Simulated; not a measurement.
HgTe with phosphorus replacing Te: field gradients at two levels of theory

Cell: a supercell of HgTe (space group P3_121) built from a Materials Project structure (computed, not necessarily an observed phase), with the ions relaxed around the defect (PBE).

Space group C2 (No. 5); a = 16.1269, b = 9.3109, c = 10.4232 Å.

```
site  Wyckoff  site symmetry       x       y       z
 Hg1       2a              2  0.0000  0.1594  0.0000
 Hg2       4c              1  0.7462  0.4058  0.9923
 Hg4       2a              2  0.0000  0.6617  0.0000
 Hg5       4c              1  0.8614  0.1820  0.6258
 Hg6       4c              1  0.5883  0.4124  0.6662
 Hg7       4c              1  0.0653  0.4232  0.6578
 Hg8       4c              1  0.8290  0.6640  0.6725
   P       2b              2  0.0000  0.2601  0.5000
Te14       4c              1  0.7471  0.4950  0.4980
Te16       2b              2  0.0000  0.7417  0.5000
Te17       4c              1  0.8704  0.1302  0.1681
Te18       4c              1  0.6193  0.3791  0.1666
Te19       4c              1  0.1196  0.3762  0.1685
Te20       4c              1  0.8717  0.6206  0.1713
```

One atom of each set is listed; the run and its k-mesh use a cell of 24 atoms with edges of 9.31, 9.31, 10.42 Å.

First run. Level of theory: DFT, PBE, plane waves and PAW, scalar-relativistic, 420 eV cutoff, Γ-centred 3×3×2 k-points, Fermi–Dirac smearing 0.01 eV, cell charge -1.

```csv
site,V_zz (10²¹ V/m²),η
Hg1,-39.4,0.12
Hg2,-38.7,0.20
Hg4,-37.5,0.08
Hg5,38.1,0.46
Hg6,-35.7,0.20
Hg7,-50.3,0.09
Hg8,-39.5,0.19
P,2.62,0.13
Te14,-34.2,0.68
Te16,-35.9,0.61
Te17,-36.8,0.65
Te18,-40.3,0.53
Te19,32.2,0.81
Te20,-33.7,0.65
```

Second run. The same atoms and settings, except that the functional is r2SCAN and the cutoff is 500 eV.

Task: Given the first result, estimate the second.

Result: 

```
site   V_zz     η  change of V_zz
 Hg1  -45.7  0.10           -6.25
 Hg2  -45.0  0.18           -6.33
 Hg4  -43.7  0.07           -6.13
 Hg5   43.0  0.46           +4.83
 Hg6  -41.3  0.17           -5.63
 Hg7  -58.0  0.08           -7.66
 Hg8  -45.8  0.18           -6.31
   P   2.76  0.24           +0.14
Te14  -35.3  0.67           -1.12
Te16  -37.2  0.60           -1.32
Te17  -37.9  0.64           -1.03
Te18  -41.3  0.52           -1.01
Te19   32.9  0.83           +0.68
Te20  -34.7  0.64           -0.95
```

The largest change of V_zz is on Hg7, from -50.3 to -58.0. In per cent, |V_zz| changes by +13 to +16 on Hg, +6 on P, +2 to +4 on Te (all sites that start above 0.5).

The defect repeats with the cell of 24 atoms, so it feels its images: sites between two images don't show the values beside a lone defect, and zeros or small values of η there can come from the images' arrangement. Hg and Te carry a gradient in the pure host already, so the values there aren't the defect's effect alone. The relaxation keeps the site symmetry 2 of the start, so the impurity can move only along its axis; a start off the site could end lower. A uniform background compensates the cell's charge. Spin–orbit coupling is left out, which by the program's warning shifts gradients at and beside heavy atoms such as Hg by some per cent, and by up to a factor of two.

Of two timed runs behind this (inputs of 24 atoms), the shorter took 3.2 min of wall time and the longer 7.4 min, on 4 threads of Arm Neoverse V1. Launch command: `dft run input.yaml --threads 4 --pin off --max-ram 8192MiB --backend cpu --events-out ev --progress --plain --runs-dir out`. The machines were shared, so the times are rough. The program was a development build.
